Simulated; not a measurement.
Set up this calculation, as the native input.

* Task: single point
* Functional: HSE06
* Potentials or basis: all-electron PAW datasets made for the crystal
* Cutoff: 200 eV (chosen from the basis error)
* k mesh: 6 × 6 × 6
* Occupations: fermi-dirac, width 0.05 eV
* Spin: no spin polarisation

MgSe:

```xyz
2
Lattice="0.0000 2.7255 2.7255 2.7255 0.0000 2.7255 2.7255 2.7255 0.0000" Properties=species:S:1:pos:R:3 pbc="T T T"
Se    2.7255    2.7255    2.7255
Mg    0.0000    0.0000    0.0000
```

One way to write it, as run:

input.yaml

```yaml
crystal:
  lattice:
    - [0.0, 2.7255, 2.7255]
    - [2.7255, 0.0, 2.7255]
    - [2.7255, 2.7255, 0.0]
  atoms:
    - { symbol: Se, position: [0.5, 0.5, 0.5] }
    - { symbol: Mg, position: [0.0, 0.0, 0.0] }
kpoints:
  mp_grid: { grid: [6, 6, 6] }
scf:
  occupations: { method: fermi_dirac, width: 0.05 }
hamiltonian:
  xc: hse06
  pseudopotentials: { kind: all_electron, datasets: crystal }
output:
  forces: true
  stress: true
```

Potentials or basis: all-electron PAW datasets made for the crystal.

Command:

```bash
$ dft run input.yaml --threads 2 --pin off --max-ram 8192MiB --backend cpu --events-out ev --progress --plain --runs-dir out
```

Results of the run:

```json
{
  "Pressure": "0.5 GPa",
  "Band gap on the k mesh": "2.67 eV, indirect (least direct gap 3.61 eV)"
}
```

Wall time 28 s on 2 threads of Arm Neoverse V2, with other jobs on the host, peak memory 0.6 GiB.
